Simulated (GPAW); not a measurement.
The system is Cd.

```
Cd
1.0
    -1.78432    1.78432    1.78432
     1.78432   -1.78432    1.78432
     1.78432    1.78432   -1.78432
Cd
1
Direct
  0.00000 0.00000 0.00000
```

This isn't the form of Cd at room conditions, which is hcp.

- Program: GPAW 26.7.0
- Task: relaxation of cell and atoms
- Functional: revPBE
- Potentials or basis: the program's PAW data sets (release 1.2.1) made for this functional
- Cutoff: 600 eV
- Basis: pw
- k mesh: 10 × 10 × 10
- Occupations: fermi-dirac, width 0.05 eV
- Spin: no spin polarisation

At the start: pressure 2.4 GPa; volume 22.72 Å³/atom.

Q: How do energy, volume and symmetry change on relaxing?

A: Over 4 steps the energy falls by 11.9 meV/atom and the volume is 24.34 Å³/atom (+7.1 %); space group Im-3m (No. 229, to 0.05 Å).

The path:
| step | energy change (eV) | largest force (eV/Å) | pressure (GPa) | volume (Å³) |
| --- | --- | --- | --- | --- |
| 1 | 0.0000 | 0.0000 | 2.38 | 22.72 |
| 2 | -0.0043 | 0.0000 | 1.81 | 23.05 |
| 3 | -0.0117 | 0.0000 | 0.15 | 24.23 |
| 4 | -0.0119 | 0.0000 | 0.01 | 24.34 |

Final structure:
```
CELL_PARAMETERS angstrom
-1.82566 1.82566 1.82566
1.82566 -1.82566 1.82566
1.82566 1.82566 -1.82566
ATOMIC_POSITIONS crystal
Cd 0.00000 0.00000 0.00000
```

Caveat: the real-space grid changes only in steps as the cell moves.

The revPBE cell relaxation behind this took 29 s of wall time on one thread of Arm Neoverse V2. The host was shared, so the time is rough.
